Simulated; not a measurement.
What does this script print? It uses the Python package of the program (0.2.0).

Script `run_plan.py`:
```python
"""What the engine would do for SmCo2P2, without solving."""

import dft as az
from pymatgen.core import Lattice, Structure
from pymatgen.io.ase import AseAtomsAdaptor

params = {
    "xc": "PBE",
    "ecut": 510,
    "kmesh": (8, 8, 8),
    "filling": "Fermi-Dirac",
}

pmg_structure = Structure(
    Lattice([(-1.93691, 1.93691, 4.75645), (1.93691, -1.93691, 4.75645), (1.93691, 1.93691, -4.75645)]),
    ["Sm", "Co", "Co", "P", "P"],
    [
        (0.0, 0.0, 0.0),
        (0.75, 0.25, 0.5),
        (0.25, 0.75, 0.5),
        (0.36678, 0.36678, 0.0),
        (0.63322, 0.63322, 0.0),
    ],
)
smco2p2 = az.Crystal.from_ase(AseAtomsAdaptor.get_atoms(pmg_structure)).moments(Sm=6.5, Co=3.2)

model = (
    smco2p2.calculation()
    .functional(params["xc"])
    .basis(params["ecut"])
    .kpoints(*params["kmesh"])
    .occupations(params["filling"])
    .spin(az.SpinTreatment.COLLINEAR)
)
session = model.session()
print("features:", ", ".join(session.active_features))
print("SCF threshold (eV):", session.dr2_threshold)
planned = session.plan(dry_run=True)
told = planned.describe()
for name in ("ecut_ev", "ecutrho_ev", "n_bands", "nominal_top_band", "n_pw_range", "fft_dense", "fft_smooth", "n_sym_ops", "cell_volume_ang3"):
    print(f"{name:18s} {told[name]}")
print("irreducible k-points and weights")
for k, weight in zip(told.kpoints_frac, told.kweights):
    print(f"  {k[0]:8.4f} {k[1]:8.4f} {k[2]:8.4f}  {weight:.5f}")
```

`python run_plan.py` gives:
```text
DeckWarning: where an SCF of this run starts from atoms to list the orders of its open shells, Sm (site 0, from 0) starts with 5.22 μB on its 4f shell and 0.78 μB on its 5d shell, in the place of the [...]
DeckWarning: where an SCF of this run starts from atoms to list the orders of its open shells, Co (sites 1, 2, from 0) starts with 3.00 μB on its 3d shell, in the place of the 3.20 μB that the deck [...]
features: AnyPaw, Paw, PbeFamilyXc, FractionalOccupations, CollinearSpin
SCF threshold (eV): 1e-07
ecut_ev            510.0
ecutrho_ev         2040.0
n_bands            44
nominal_top_band   30
n_pw_range         [1838, 1897]
fft_dense          [30, 30, 45]
fft_smooth         [30, 30, 45]
n_sym_ops          16
cell_volume_ang3   71.37757841888097
irreducible k-points and weights
    0.0000   0.0000   0.0000  0.00195
    0.0000   0.0000   0.1250  0.00781
    0.0000   0.0000   0.2500  0.00781
    0.0000   0.0000   0.3750  0.00781
    0.0000   0.0000  -0.5000  0.00391
    0.0000   0.1250   0.0000  0.01562
    0.0000   0.1250   0.1250  0.03125
    0.0000   0.1250   0.2500  0.03125
    0.0000   0.1250   0.3750  0.03125
    0.0000   0.2500   0.0000  0.01562
    0.0000   0.2500   0.1250  0.03125
    0.0000   0.2500   0.2500  0.03125
    0.0000   0.2500   0.3750  0.01562
    0.0000   0.2500  -0.1250  0.01562
    0.0000   0.3750   0.0000  0.01562
    0.0000   0.3750   0.1250  0.03125
    0.0000   0.3750   0.2500  0.03125
    0.0000   0.3750  -0.2500  0.03125
    0.0000  -0.5000   0.0000  0.00781
    0.0000  -0.5000   0.1250  0.03125
    0.0000  -0.5000   0.2500  0.01562
    0.1250   0.1250   0.1250  0.01562
    0.1250   0.1250   0.2500  0.01562
    0.1250   0.1250   0.3750  0.00781
    0.1250   0.1250  -0.1250  0.00391
    0.1250   0.2500   0.1250  0.03125
    0.1250   0.2500   0.2500  0.03125
    0.1250   0.2500  -0.2500  0.01562
    0.1250   0.3750   0.1250  0.01562
    0.1250   0.3750   0.2500  0.01562
    0.1250   0.3750  -0.3750  0.01562
    0.1250   0.3750  -0.2500  0.01562
    0.1250  -0.5000  -0.5000  0.01562
    0.1250  -0.5000  -0.3750  0.03125
    0.1250  -0.3750   0.3750  0.01562
    0.1250  -0.3750  -0.5000  0.03125
    0.1250  -0.3750  -0.3750  0.01562
    0.1250  -0.2500   0.2500  0.01562
    0.1250  -0.2500   0.3750  0.03125
    0.1250  -0.2500  -0.5000  0.03125
    0.1250  -0.1250   0.1250  0.00781
    0.1250  -0.1250   0.2500  0.01562
    0.1250  -0.1250   0.3750  0.01562
    0.1250  -0.1250  -0.5000  0.00781
    0.2500   0.2500   0.2500  0.00391
    0.2500   0.2500  -0.2500  0.00391
    0.2500   0.3750  -0.3750  0.01562
    0.2500  -0.5000  -0.5000  0.01562
    0.2500  -0.5000  -0.3750  0.01562
    0.2500  -0.3750   0.3750  0.01562
    0.2500  -0.3750  -0.5000  0.03125
    0.2500  -0.2500   0.2500  0.00781
    0.2500  -0.2500   0.3750  0.01562
    0.2500  -0.2500  -0.5000  0.00781
    0.3750   0.3750  -0.3750  0.00391
    0.3750  -0.5000  -0.5000  0.01562
    0.3750  -0.3750   0.3750  0.00781
    0.3750  -0.3750  -0.5000  0.00781
   -0.5000  -0.5000  -0.5000  0.00195
```
(Warnings from the package without file and line, shortened.)

The structure comes from a database and needn't be a stable phase.

The run behind this (5 atoms in its input) took 1.6 s (wall time) on one thread of Intel Xeon 6975P-C (Granite Rapids). The host was shared with other jobs. The program was a development build.
